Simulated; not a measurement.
# La-139 fingerprints of the forms of La2Ti2O7

Method: Kohn–Sham DFT, r2SCAN, plane waves and PAW, scalar-relativistic, 500 eV cutoff. Q(La-139) = 206.0 mb, I = 7/2. The cells come from the Materials Project (computed, not necessarily observed phases), with the atoms as given. Calculated pressures reach 3 GPa in size and forces 0.3 eV/Å in them. Spin–orbit coupling is left out, which moves gradients at and beside heavy atoms (La) by some per cent and at some sites by far more.

Question: Rank the structures by their largest La-139 |C_Q|, smallest first.
A.
La2Ti2O7
Space group Cmc2_1 (No. 36); a = 3.9137, b = 25.5973, c = 5.5697 Å.

```
site  Wyckoff  site symmetry       x       y       z
 La1       4a            m..  0.5000  0.2024  0.6622
 La3       4a            m..  0.5000  0.0528  0.2445
 Ti5       4a            m..  0.5000  0.6627  0.2035
 Ti7       4a            m..  0.5000  0.5603  0.7410
  O9       4a            m..  0.5000  0.7196  0.4185
 O11       4a            m..  0.5000  0.6169  0.5506
 O13       4a            m..  0.5000  0.1534  0.2432
 O15       4a            m..  0.5000  0.0493  0.7686
 O17       4a            m..  0.5000  0.5110  0.4762
 O19       4a            m..  0.5000  0.4079  0.5596
 O21       4a            m..  0.5000  0.2976  0.4364
```
B.
La2Ti2O7
Space group Fd-3m:1 (No. 227); a = 10.4870 Å.

| site | Wyckoff | site symmetry | x | y | z |
| --- | --- | --- | --- | --- | --- |
| La | 16d | .-3m | 0.3750 | 0.3750 | 0.6250 |
| Ti | 16c | .-3m | 0.3750 | 0.3750 | 0.1250 |
| O9 | 8b | -43m | 0.2500 | 0.2500 | 0.7500 |
| O11 | 48f | 2.mm | 0.7500 | 0.5522 | 0.2500 |

Answer: B (101 MHz), A (117 MHz).

Of two timed runs behind this (inputs of 22 atoms), the shorter took 62 s of wall time and the longer 6.2 min, on one thread of Arm Neoverse V2. Launch command: `dft run input.yaml --threads 1 --pin off --max-ram 2560MiB --backend cpu --events-out ev --progress --plain --runs-dir out`. The hosts were shared, so the times are rough. The program was a development build.
